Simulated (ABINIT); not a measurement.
Runs of ABINIT 10.8.3 (patched build) on Li2S. It takes space group Fm-3m (No. 225, cubic). Conventional cell: a = 5.689 Å, b = 5.689 Å, c = 5.689 Å, α = 90.00°, β = 90.00°, γ = 90.00°. S (site symmetry m-3m) is surrounded by 8 Li at 2.46 Å. Li (site symmetry -43m) has 4 S at 2.46 Å as nearest neighbours. 

```tsv
task	level	k mesh	dispersion computed by	gap on the mesh (eV)	pressure (GPa)	V0 of scaled cells (Å³/atom)	B0 (GPa)
equation of state	BLYP	8 × 8 × 8	-	-	-	(c)	(a)
equation of state	revPBE+D4	8 × 8 × 8	dftd4 4.3.1	-	-	15.06	42
single point	PBEsol	5 × 5 × 5	-	3.50	-1.1	-	-
band structure	BP86	8 × 8 × 8	-	3.45	(b)	-	-
```

Alike in all rows: potentials or basis JTH PAW PBE v2.0; no spin polarisation; cell as given; cutoff (eV) 544; smearing fermi-dirac 0.05 eV.

Estimate the missing entries.

(a) 37; (b) 0.7; (c) 16.01.

Caveats: the PAW data sets were made with another functional, which shifts forces and pressure a little; pressures at fixed basis lie under the slope of the energies (some runs); an odd mesh through Γ misses points on the zone boundary, where band edges often lie (some runs).

Wall times with 3 atoms in the input: PBEsol single point, 7.7 s; BP86 band structure, 39 s; revPBE+D4 equation of state, 62 s; BLYP equation of state, 70 s. They ran on one thread of Arm Neoverse V2 or Intel Xeon 6975P-C (Granite Rapids). This isn't a like-for-like benchmark. The hosts were shared with other jobs, which can slow a run.
